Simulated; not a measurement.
MgZnO2: input, output and frames of a trajectory

These are results of DFT PBEsol, scalar-relativistic, plane waves, PAW, not measurements. Settings: plane waves to 420 eV, k-mesh 2×2×2 (shifted by 0.5, 0.5, 0.5 steps), Fermi–Dirac smearing 0.16 eV. The mesh is coarse. No spin polarisation.

16 atoms, starting at 1.06 times the perfect crystal's volume (space group P3m1, the cell as given, not relaxed at this level); Langevin thermostat at 1800 K (friction 0.02 fs⁻¹), fixed cell; 58 steps of 2 fs. The run is short and not equilibrated.

Self-consistency was reached.

It took 3.6 min on 4 threads of Arm Neoverse N1, on a shared host, peak memory 0.67 GiB.

Command:
```bash
dft run input.yaml --threads 4 --pin off --max-ram 5120MiB --backend cpu --events-out ev --progress --plain --runs-dir out
```

Input:
```yaml
crystal:
  lattice:
    - [-1.6852676717, -2.9189692317, 5.3112651533]
    - [-1.6852676717, -2.9189692317, -5.3112651533]
    - [6.7410706867, -1.0e-10, 0.0]
  atoms:
    - { symbol: Mg, position: [0.4150366667, 0.9182966667, 0.8333333333] }
    - { symbol: Mg, position: [0.4150366667, 0.9182966667, 0.3333333333] }
    - { symbol: Mg, position: [0.9150366667, 0.4182966667, 0.8333333333] }
    - { symbol: Mg, position: [0.9150366667, 0.4182966667, 0.3333333333] }
    - { symbol: Zn, position: [0.3349253333, 0.3317413333, 0.1666666667] }
    - { symbol: Zn, position: [0.3349253333, 0.3317413333, 0.6666666667] }
    - { symbol: Zn, position: [0.8349253333, 0.8317413333, 0.1666666667] }
    - { symbol: Zn, position: [0.8349253333, 0.8317413333, 0.6666666667] }
    - { symbol: O, position: [0.6080326667, 0.7253006667, 0.8333333333] }
    - { symbol: O, position: [0.6080326667, 0.7253006667, 0.3333333333] }
    - { symbol: O, position: [0.1080326667, 0.2253006667, 0.8333333333] }
    - { symbol: O, position: [0.1080326667, 0.2253006667, 0.3333333333] }
    - { symbol: O, position: [0.5280053333, 0.1386613333, 0.1666666667] }
    - { symbol: O, position: [0.5280053333, 0.1386613333, 0.6666666667] }
    - { symbol: O, position: [0.0280053333, 0.6386613333, 0.1666666667] }
    - { symbol: O, position: [0.0280053333, 0.6386613333, 0.6666666667] }
basis:
  ecutwfc: 420
kpoints:
  mp_grid: { grid: [2, 2, 2], shift: [0.5, 0.5, 0.5] }
hamiltonian:
  xc: pbesol
scf:
  occupations: { method: fermi_dirac, width: 0.1551 }
  lower_state_search: "off"
  convergence: { dr2_threshold: 1.0e-07 }
output:
  forces: true
  stress: true
md:
  timestep: 2.0
  n_steps: 58
  ensemble: nvt_langevin
  temperature: 1800.0
  initial_velocities: maxwell_boltzmann
  seed: 85188
  friction: 0.02
```

Output (its end):
```
...
SCF converged after 9 iterations
Free energy (F): -25268.036601 eV
Harris-Foulkes:  -25268.036601 eV  (|F-HF|=4.28e-8)
Internal energy: -25268.035699 eV  (E = F + TS)
E sigma→0 (E₀):  -25268.036150 eV
Entropy (-TS):   -0.000902 eV (-0.056 meV/atom)
Fermi energy:    6.524111 eV
--- Per-component energies (eV) ---
  E_band       = -1371.217794
  E_kinetic    = 2219.411527
  E_local      = -16187.265779  (includes V_loc(G=0)·N_el)
  E_nonlocal   = 3247.783615
  E_hartree    = 6222.826092
  E_xc         = -1236.803009
  E_vxc        = -1102.493209  (∫ρ·V_xc dr)
  E_paw        = -9517.630716  (= ΣΔE_a)
  E_vpaw       = -1994.320075  (= ΣTr[D̂ρ^β])
  E_aug_tail   = 0.017941  (compensation charges beyond the density's cutoff)
  E_ewald      = -10020.082541
  E_core_change = 3.707172  (= ΣΔE_core)
  E_smearing   = -0.000902  (= −TS)
  E_closure    = 0.000000  (closes the sum)
  Σ components = -25268.036601   (vs F -25268.036601, Δ=0.00e0)
--- Forces (eV/Å), atoms counted from 1 ---
  atom   1  Mg     0.59734180    -0.83765297    -0.24995878
  atom   2  Mg    -0.04323889     1.16898106     0.96257378
  atom   3  Mg     0.39959382    -0.76336033     0.51837227
  atom   4  Mg    -0.23907209     1.83335555     0.40282019
  atom   5  Zn    -0.96579860     1.77239358     1.02793572
  atom   6  Zn    -0.61390441    -0.06961188     0.26686892
  atom   7  Zn     0.15748907    -0.39282576    -0.21004573
  atom   8  Zn    -0.66553775    -0.64837430    -0.08599549
  atom   9  O     -0.73893449     2.06896392    -0.72283128
  atom  10  O     -0.13545931    -3.30849831    -1.73341937
  atom  11  O     -0.24944410    -0.09167204     0.28005817
  atom  12  O      2.96935618     0.60646878    -0.56338263
  atom  13  O     -0.97011762     0.02512204     0.19620446
  atom  14  O      0.94711060     0.38824711    -0.93293347
  atom  15  O     -1.12249082    -0.38403058    -0.46512304
  atom  16  O      0.67309197    -1.36750220     1.30874637
  max |Σ_I F_I| component: 1.10e-4 eV/Å
--- Stress (GPa, compression-positive) ---
       -5.482310       1.834437      -0.436475
        1.834439      -5.127113       1.293675
       -0.436477       1.293675      -7.668639
  P = ⅓ Tr σ = -6.0927 GPa (-60.927 kbar)
--- MD trajectory: 58 steps, t = 0.0 → 116.0 fs ---
  final state: T = 1555.1 K   F+E_penalty+E_count = -25268.03660079 eV   E_kin = 3.216191 eV
```

Frames along the run (Å, eV/Å; dE is the potential energy from the first frame):

```xyz
16
Lattice="-1.685 -2.919 5.311 -1.685 -2.919 -5.311 6.741 0.000 0.000" Properties=species:S:1:pos:R:3:forces:R:3 pbc="T T T" time_fs=0.00 dE_eV=0.0000 T_K=1688
Mg    3.371   -3.892   -2.673   -0.001    0.001   -0.014
Mg    0.000   -3.892   -2.673   -0.001    0.001   -0.014
Mg    3.371   -3.892    2.638   -0.001    0.001   -0.014
Mg    0.000   -3.892    2.638   -0.001    0.001   -0.014
Zn    0.000   -1.946    0.017   -0.004    0.002    0.077
Zn    3.371   -1.946    0.017   -0.004    0.002    0.077
Zn   -1.685   -4.865    0.017   -0.004    0.002    0.077
Zn    1.685   -4.865    0.017   -0.004    0.002    0.077
O     3.371   -3.892   -0.623   -0.002    0.001    0.155
O     0.000   -3.892   -0.623   -0.002    0.001    0.155
O     5.056   -0.973   -0.623   -0.002    0.001    0.155
O     1.685   -0.973   -0.623   -0.002    0.001    0.155
O     0.000   -1.946    2.068    0.008   -0.004   -0.218
O     3.371   -1.946    2.068    0.008   -0.004   -0.218
O     0.000   -1.946   -3.243    0.008   -0.004   -0.218
O     3.371   -1.946   -3.243    0.008   -0.004   -0.218
16
Lattice="-1.685 -2.919 5.311 -1.685 -2.919 -5.311 6.741 0.000 0.000" Properties=species:S:1:pos:R:3:forces:R:3 pbc="T T T" time_fs=10.00 dE_eV=1.1697 T_K=1091
Mg    3.344   -4.074   -2.609    0.360    1.650   -0.688
Mg   -0.030   -3.957   -2.712    1.523    1.295    1.040
Mg    3.343   -3.907    2.594   -0.282   -0.487    0.044
Mg   -0.029   -3.748    2.726    0.306   -1.341   -0.910
Zn    0.008   -1.931    0.020    0.213   -0.424   -0.294
Zn    3.401   -1.874   -0.060   -0.658   -0.641    0.628
Zn   -1.695   -4.858    0.057    0.244    0.237    0.172
Zn    1.702   -4.866    0.033   -0.703   -0.281    0.114
O     3.267   -3.980   -0.636    1.197    0.445    0.150
O     0.044   -3.858   -0.518   -0.676   -0.563   -0.741
O     5.069   -1.136   -0.559    0.026    1.037   -0.894
O     1.678   -0.967   -0.554    0.246    0.296   -0.530
O     0.144   -1.845    1.957   -2.342   -1.357    0.918
O     3.357   -1.911    2.104    0.029   -1.133   -0.575
O    -0.035   -2.045   -3.263    0.064    1.311    0.216
O     3.269   -1.937   -3.352    0.450   -0.043    1.352
16
Lattice="-1.685 -2.919 5.311 -1.685 -2.919 -5.311 6.741 0.000 0.000" Properties=species:S:1:pos:R:3:forces:R:3 pbc="T T T" time_fs=20.00 dE_eV=2.0412 T_K=641
Mg    3.302   -4.107   -2.577    0.368    1.665   -1.262
Mg   -0.016   -3.997   -2.752    1.748    1.305    1.224
Mg    3.264   -3.939    2.588    0.124   -0.696   -0.029
Mg   -0.060   -3.685    2.768    0.302   -1.637   -1.131
Zn    0.027   -1.944    0.023   -0.040   -0.659   -0.512
Zn    3.390   -1.807   -0.109   -1.028   -1.117    1.055
Zn   -1.704   -4.848    0.086    0.255    0.251    0.113
Zn    1.688   -4.848    0.032   -0.484   -0.516    0.165
O     3.258   -4.040   -0.657    1.350    0.404    0.339
O     0.069   -3.912   -0.472   -1.191   -0.152   -1.157
O     5.053   -1.214   -0.521    0.785    1.365   -1.354
O     1.685   -0.991   -0.512    0.030    0.514   -0.913
O     0.140   -1.806    1.923   -2.729   -1.648    1.417
O     3.358   -1.987    2.066   -0.071   -0.821   -0.302
O    -0.072   -2.119   -3.273   -0.044    1.871    0.441
O     3.180   -1.900   -3.384    0.624   -0.128    1.907
16
Lattice="-1.685 -2.919 5.311 -1.685 -2.919 -5.311 6.741 0.000 0.000" Properties=species:S:1:pos:R:3:forces:R:3 pbc="T T T" time_fs=28.00 dE_eV=1.3842 T_K=1161
Mg    3.264   -4.023   -2.555    0.485    0.793   -1.274
Mg    0.062   -3.975   -2.786   -0.238    0.563    0.708
Mg    3.178   -3.943    2.632    0.736   -0.882   -0.100
Mg   -0.102   -3.724    2.776   -0.124   -1.019   -1.172
Zn    0.052   -1.970    0.020   -0.614   -0.734    0.130
Zn    3.359   -1.770   -0.114   -0.259   -1.129    1.072
Zn   -1.722   -4.858    0.110    0.360    0.381   -0.220
Zn    1.689   -4.849    0.021   -0.660   -0.352    0.362
O     3.323   -4.090   -0.614    0.442    0.572   -0.018
O     0.016   -3.923   -0.511   -0.312   -0.294   -1.014
O     5.066   -1.194   -0.534    0.174    1.167   -1.110
O     1.644   -1.015   -0.520    0.395    0.513   -0.640
O     0.040   -1.855    1.981   -0.819   -0.527    1.118
O     3.381   -2.097    2.025   -0.211    0.524   -0.088
O    -0.049   -2.054   -3.286   -0.124    0.912    0.928
O     3.121   -1.887   -3.341    0.768   -0.485    1.317
16
Lattice="-1.685 -2.919 5.311 -1.685 -2.919 -5.311 6.741 0.000 0.000" Properties=species:S:1:pos:R:3:forces:R:3 pbc="T T T" time_fs=38.00 dE_eV=1.6950 T_K=1478
Mg    3.191   -3.872   -2.561    0.810   -0.796   -0.656
Mg    0.093   -3.930   -2.751   -1.234   -0.348    0.201
Mg    3.131   -4.005    2.698    0.970   -0.371   -0.322
Mg   -0.154   -3.859    2.747   -0.937    0.985   -0.649
Zn    0.088   -2.012    0.034   -1.281   -0.483    0.820
Zn    3.338   -1.730   -0.107   -0.769   -1.388    1.203
Zn   -1.709   -4.810    0.129    0.076   -0.219   -0.440
Zn    1.669   -4.859   -0.014   -0.286   -0.055    0.466
O     3.413   -4.069   -0.529   -1.502    0.910   -0.922
O    -0.109   -3.969   -0.578    1.234    0.373   -0.792
O     4.984   -1.042   -0.572    0.830    0.653   -0.420
O     1.559   -1.002   -0.600    0.937    0.166    0.356
O    -0.101   -1.946    2.064    0.317    0.550   -0.031
O     3.364   -2.263    1.979   -0.382    2.781    0.075
O    -0.061   -1.922   -3.292   -0.261   -0.960    1.359
O     3.059   -1.825   -3.202    1.478   -1.798   -0.248
16
Lattice="-1.685 -2.919 5.311 -1.685 -2.919 -5.311 6.741 0.000 0.000" Properties=species:S:1:pos:R:3:forces:R:3 pbc="T T T" time_fs=48.00 dE_eV=2.2996 T_K=1102
Mg    3.173   -3.778   -2.571    0.537   -1.625   -0.266
Mg    0.027   -3.857   -2.718   -0.920   -1.544   -0.072
Mg    3.144   -4.094    2.749    0.961    1.110   -0.719
Mg   -0.244   -3.966    2.669    0.484    2.433    0.665
Zn    0.090   -2.054    0.064   -1.425   -0.300    1.142
Zn    3.311   -1.704   -0.092   -0.409   -1.360    1.217
Zn   -1.686   -4.784    0.083   -0.745   -0.683    0.300
Zn    1.645   -4.876   -0.068    0.281    0.869    0.628
O     3.420   -3.969   -0.425   -1.596    0.764   -1.292
O    -0.142   -3.993   -0.640    1.423    0.847   -0.250
O     4.955   -0.853   -0.575    0.185   -1.092   -0.224
O     1.486   -1.035   -0.605    1.271    0.607    0.061
O    -0.231   -1.951    2.108    0.708    0.377   -0.475
O     3.292   -2.290    1.953   -0.335    2.781    0.405
O    -0.072   -1.933   -3.184   -1.356   -1.480   -0.491
O     3.080   -1.831   -3.092    0.938   -1.704   -0.628
16
Lattice="-1.685 -2.919 5.311 -1.685 -2.919 -5.311 6.741 0.000 0.000" Properties=species:S:1:pos:R:3:forces:R:3 pbc="T T T" time_fs=58.00 dE_eV=2.2556 T_K=988
Mg    3.245   -3.739   -2.588   -0.517   -2.426    0.233
Mg   -0.091   -3.845   -2.624   -0.023   -2.134   -1.525
Mg    3.233   -4.110    2.713   -0.639    1.955   -0.300
Mg   -0.290   -3.980    2.619    1.280    1.693    1.126
Zn    0.071   -2.066    0.123   -1.245   -0.120    0.569
Zn    3.282   -1.685   -0.040   -0.153   -1.221    1.094
Zn   -1.660   -4.798    0.037   -1.396   -0.597    0.182
Zn    1.647   -4.878   -0.091    0.436    1.417    0.555
O     3.359   -3.888   -0.427   -0.361    0.154   -0.787
O    -0.133   -3.995   -0.759    0.627    0.663    2.035
O     4.917   -0.791   -0.576    0.105   -2.055   -0.425
O     1.469   -1.046   -0.540    0.954    1.040   -0.514
O    -0.317   -1.986    2.076    0.872    0.020   -0.201
O     3.153   -2.164    1.997    0.199    1.552    0.315
O    -0.140   -2.009   -3.069   -0.633   -0.372   -1.431
O     3.103   -1.934   -3.021    0.494    0.429   -0.927
16
Lattice="-1.685 -2.919 5.311 -1.685 -2.919 -5.311 6.741 0.000 0.000" Properties=species:S:1:pos:R:3:forces:R:3 pbc="T T T" time_fs=68.00 dE_eV=2.1844 T_K=1116
Mg    3.297   -3.804   -2.554   -1.425   -0.815    0.095
Mg   -0.185   -3.915   -2.541    0.184   -1.141   -2.987
Mg    3.306   -4.001    2.713   -1.666    1.146   -0.360
Mg   -0.324   -3.961    2.624    1.725    0.595    0.917
Zn    0.062   -2.066    0.166   -0.706    0.288   -0.580
Zn    3.242   -1.649    0.038    0.334   -1.141    0.730
Zn   -1.665   -4.825    0.026   -1.482   -0.599    0.392
Zn    1.664   -4.846   -0.096    0.325    0.263    0.619
O     3.381   -3.822   -0.502   -0.348   -0.458   -0.016
O    -0.136   -4.051   -0.768    0.691    0.770    3.524
O     4.857   -0.837   -0.614    0.707   -0.598    0.043
O     1.514   -1.005   -0.532   -0.389    0.654   -0.449
O    -0.381   -1.972    2.015    1.346   -0.822    0.359
O     3.085   -2.005    2.029    0.661    0.195    0.343
O    -0.163   -2.078   -2.997   -0.376    0.356   -1.528
O     3.115   -2.003   -3.043    0.419    1.306   -1.102
16
Lattice="-1.685 -2.919 5.311 -1.685 -2.919 -5.311 6.741 0.000 0.000" Properties=species:S:1:pos:R:3:forces:R:3 pbc="T T T" time_fs=78.00 dE_eV=1.9641 T_K=1271
Mg    3.268   -3.860   -2.554   -1.570    1.011   -0.089
Mg   -0.227   -4.008   -2.527   -0.385    0.506   -0.837
Mg    3.315   -3.848    2.667   -1.460   -0.270   -0.525
Mg   -0.351   -3.916    2.646    1.619   -0.189    0.708
Zn    0.037   -2.085    0.196   -0.349    0.390   -1.905
Zn    3.234   -1.619    0.126    0.263   -0.710   -0.130
Zn   -1.694   -4.858    0.097   -1.531   -0.577    0.746
Zn    1.696   -4.791   -0.104   -0.237   -0.850    0.861
O     3.383   -3.874   -0.555   -0.431   -0.257    0.383
O    -0.156   -4.087   -0.607    1.119    1.227    0.629
O     4.805   -0.966   -0.722    0.971    0.737    0.899
O     1.508   -0.938   -0.513   -0.594   -0.243   -0.361
O    -0.452   -1.977    1.953    1.493   -0.917    1.415
O     3.071   -1.846    2.072    1.112   -0.875    0.235
O    -0.172   -2.082   -3.044   -0.719    0.213   -1.051
O     3.068   -1.978   -3.113    0.698    0.803   -0.979
16
Lattice="-1.685 -2.919 5.311 -1.685 -2.919 -5.311 6.741 0.000 0.000" Properties=species:S:1:pos:R:3:forces:R:3 pbc="T T T" time_fs=88.00 dE_eV=2.3048 T_K=1441
Mg    3.167   -3.942   -2.629   -0.442    2.265    0.821
Mg   -0.279   -4.146   -2.500   -0.160    1.601   -0.551
Mg    3.290   -3.699    2.567   -0.756   -2.237   -0.223
Mg   -0.323   -3.871    2.696    0.639   -1.767    0.640
Zn    0.008   -2.110    0.226   -0.476    0.465   -1.515
Zn    3.236   -1.605    0.172    0.261   -0.364   -1.263
Zn   -1.723   -4.877    0.161   -1.494   -0.175    0.527
Zn    1.681   -4.748   -0.099   -0.898   -1.160    1.202
O     3.322   -3.967   -0.521   -0.019    0.504   -0.439
O    -0.214   -4.033   -0.508    1.551    1.127   -0.656
O     4.765   -1.019   -0.830    0.669    0.881    1.364
O     1.470   -0.885   -0.424   -0.374   -1.323   -0.702
O    -0.465   -2.066    2.059    1.777    0.116    0.303
O     3.171   -1.815    2.069   -0.430   -0.518    0.492
O    -0.181   -2.064   -3.217   -0.476    0.240    0.814
O     3.057   -1.930   -3.162    0.628    0.346   -0.813
16
Lattice="-1.685 -2.919 5.311 -1.685 -2.919 -5.311 6.741 0.000 0.000" Properties=species:S:1:pos:R:3:forces:R:3 pbc="T T T" time_fs=96.00 dE_eV=3.2542 T_K=1124
Mg    3.036   -3.955   -2.660    2.465    2.511    1.361
Mg   -0.322   -4.244   -2.534    0.070    2.113    0.079
Mg    3.266   -3.618    2.514   -0.461   -4.072    0.485
Mg   -0.265   -3.876    2.698   -0.161   -2.521    0.905
Zn   -0.037   -2.130    0.248   -0.379    0.546   -1.217
Zn    3.253   -1.608    0.156   -0.708   -0.467   -0.937
Zn   -1.756   -4.893    0.245   -0.418    0.528   -3.246
Zn    1.651   -4.742   -0.089   -1.502   -1.222    1.320
O     3.269   -4.031   -0.464    0.718    1.237   -1.029
O    -0.177   -3.940   -0.507    0.339   -0.023   -0.771
O     4.724   -1.006   -0.801    1.015    1.006    0.499
O     1.381   -0.885   -0.341    0.434   -1.572   -1.035
O    -0.370   -2.119    2.156    0.174    1.612   -0.144
O     3.191   -1.830    2.105   -1.769    0.058   -0.656
O    -0.168   -2.047   -3.348   -0.463    0.469    4.835
O     3.073   -1.862   -3.207    0.645   -0.203   -0.451
16
Lattice="-1.685 -2.919 5.311 -1.685 -2.919 -5.311 6.741 0.000 0.000" Properties=species:S:1:pos:R:3:forces:R:3 pbc="T T T" time_fs=106.00 dE_eV=2.8078 T_K=1515
Mg    3.025   -3.896   -2.609    2.245    1.136    0.803
Mg   -0.316   -4.180   -2.614    0.378    2.053    0.734
Mg    3.209   -3.680    2.483   -0.232   -3.497    0.844
Mg   -0.249   -3.982    2.783   -0.454   -0.379    0.423
Zn   -0.076   -2.149    0.249   -0.886    1.278   -0.051
Zn    3.246   -1.653    0.145   -0.364   -0.091   -0.862
Zn   -1.791   -4.916    0.277   -0.140    0.101   -2.334
Zn    1.618   -4.745   -0.056   -1.923   -1.171    1.047
O     3.264   -4.169   -0.479    0.945    1.858   -1.186
O    -0.198   -3.812   -0.428   -0.111   -2.590   -1.771
O     4.756   -0.958   -0.786   -0.138    0.507    0.685
O     1.229   -0.975   -0.356    2.320    0.046   -0.984
O    -0.240   -2.134    2.173   -1.048    0.769    0.422
O     3.187   -1.885    2.112   -0.899    0.858   -0.828
O    -0.173   -2.054   -3.252   -0.359    0.059    2.757
O     3.084   -1.802   -3.293    0.667   -0.937    0.302
16
Lattice="-1.685 -2.919 5.311 -1.685 -2.919 -5.311 6.741 0.000 0.000" Properties=species:S:1:pos:R:3:forces:R:3 pbc="T T T" time_fs=116.00 dE_eV=2.4243 T_K=1555
Mg    3.149   -3.804   -2.511    0.597   -0.838   -0.250
Mg   -0.292   -4.054   -2.693   -0.043    1.169    0.963
Mg    3.129   -3.825    2.568    0.400   -0.763    0.518
Mg   -0.242   -4.139    2.820   -0.239    1.833    0.403
Zn   -0.117   -2.166    0.244   -0.966    1.772    1.028
Zn    3.260   -1.731    0.139   -0.614   -0.070    0.267
Zn   -1.796   -4.909    0.227    0.157   -0.393   -0.210
Zn    1.549   -4.772   -0.010   -0.666   -0.648   -0.086
O     3.313   -4.282   -0.514   -0.739    2.069   -0.723
O    -0.246   -3.787   -0.430   -0.135   -3.308   -1.733
O     4.720   -0.890   -0.701   -0.249   -0.092    0.280
O     1.156   -1.037   -0.431    2.969    0.606   -0.563
O    -0.230   -2.053    2.203   -0.970    0.025    0.196
O     3.105   -1.910    2.177    0.947    0.388   -0.933
O    -0.156   -2.042   -3.100   -1.122   -0.384   -0.465
O     3.082   -1.768   -3.374    0.673   -1.368    1.309
```